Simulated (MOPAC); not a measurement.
Settings test, MOPAC on K₂S

Simulated with MOPAC 23.2.5. This is a test of settings. The cell began as a measured structure and was relaxed with r2SCAN in plane waves (unnamed code). All runs are without spin polarisation.

It is cubic, Fm-3m (No. 225); conventional cell a = 7.405 Å, 33.84 Å³ an atom. K has 4 S at 3.21 Å; S has 8 K at 3.21 Å.

The base run uses PM7 on a cluster of 96 atoms.

```
PM7 1SCF GRADIENTS AUX(PRECISION=6) THREADS=1
crystal as a cluster of 2x2x2 conventional cells

K 9.256797 1 1.851359 1 1.851359 1
K 12.959515 1 5.554078 1 5.554078 1
S 7.405437 1 0.000000 1 0.000000 1
K 12.959515 1 5.554078 1 1.851359 1
K 1.851359 1 9.256797 1 5.554078 1
S 11.108156 1 3.702719 1 0.000000 1
K 12.959515 1 1.851359 1 5.554078 1
K 1.851359 1 5.554078 1 9.256797 1
S 11.108156 1 0.000000 1 3.702719 1
K 1.851359 1 1.851359 1 1.851359 1
K 5.554078 1 5.554078 1 5.554078 1
S 0.000000 1 0.000000 1 0.000000 1
K 5.554078 1 5.554078 1 1.851359 1
K 9.256797 1 9.256797 1 5.554078 1
S 3.702719 1 3.702719 1 0.000000 1
K 9.256797 1 9.256797 1 1.851359 1
K 12.959515 1 12.959515 1 5.554078 1
S 7.405437 1 7.405437 1 0.000000 1
K 12.959515 1 12.959515 1 1.851359 1
K 1.851359 1 1.851359 1 5.554078 1
S 11.108156 1 11.108156 1 0.000000 1
K 5.554078 1 1.851359 1 5.554078 1
K 9.256797 1 5.554078 1 9.256797 1
[... 59 lines left out ...]
K 9.256797 1 1.851359 1 12.959515 1
S 3.702719 1 11.108156 1 7.405437 1
K 1.851359 1 5.554078 1 12.959515 1
K 5.554078 1 9.256797 1 1.851359 1
S 0.000000 1 3.702719 1 11.108156 1
K 5.554078 1 9.256797 1 12.959515 1
K 9.256797 1 12.959515 1 1.851359 1
S 3.702719 1 7.405437 1 11.108156 1
K 9.256797 1 12.959515 1 12.959515 1
K 12.959515 1 1.851359 1 1.851359 1
S 7.405437 1 11.108156 1 11.108156 1
K 1.851359 1 12.959515 1 12.959515 1
K 5.554078 1 1.851359 1 1.851359 1
S 0.000000 1 11.108156 1 11.108156 1
Tv 14.810875 1 0.000000 1 0.000000 1
Tv 0.000000 1 14.810875 1 0.000000 1
Tv 0.000000 1 0.000000 1 14.810875 1
```

Command: `mopac run.mop`. It took 8.8 s on 1 thread of Arm Neoverse V2, with other jobs on the host, peak memory 0.068 GiB.

It converged with a gap of 9.00 eV. MOPAC's gap is a Hartree-Fock orbital gap, usually far wider than a measured one, and its energy is the heat of formation.

Each further run moved one setting: method (Hamiltonian); ITRY (limit on SCF cycles); cluster (size of the cluster in conventional cells). Changes are from the base run, which isn't itself converged in every setting; energies of another Hamiltonian, functional, basis or charge aren't compared.

```
                          setting   how it ended  gap change (eV)  energy change (meV/atom)  time (s)
                     method = PM3      converged            -6.91                         –       5.2
                     method = RM1        refused                –                         –      0.04
                method = PM6-D3H4      converged            -1.10                         –       7.4
                   method = MNDOD        refused                –                         –      0.04
       ITRY = 3 (poor on purpose)  not converged                –                         –      0.98
cluster = 1x1x1 (poor on purpose)      converged            -0.02                     -32.1       0.4
```

With method = RM1 nothing was computed: the Hamiltonian has no parameters for an element here. With method = MNDOD nothing was computed: the Hamiltonian has no parameters for an element here. With ITRY = 3 the cycle ended unconverged.

The end of the log, shortened, for method = RM1:

```
    NO.       ATOM           X           Y           Z
  S: (RM1): G.B. ROCHA, R.O. FREIRE, A.M.SIMAS, J.J.P. STEWART, J. COMP. CHEM. 27, 1101 (2006)
 DATA ARE NOT AVAILABLE FOR ELEMENT NO. 19
          SOME ELEMENTS HAVE BEEN SPECIFIED FOR WHICH
          NO PARAMETERS ARE AVAILABLE.  CALCULATION STOPPED.
          Parameters for some elements are missing
           Empirical Formula: K64 S32  =    96 atoms
 *     Error and normal termination messages reported in this calculation     *
 * Parameters for some elements are missing                                   *
 * JOB ENDED NORMALLY                                                         *
 TOTAL JOB TIME:             0.00 SECONDS
 == MOPAC DONE ==
```
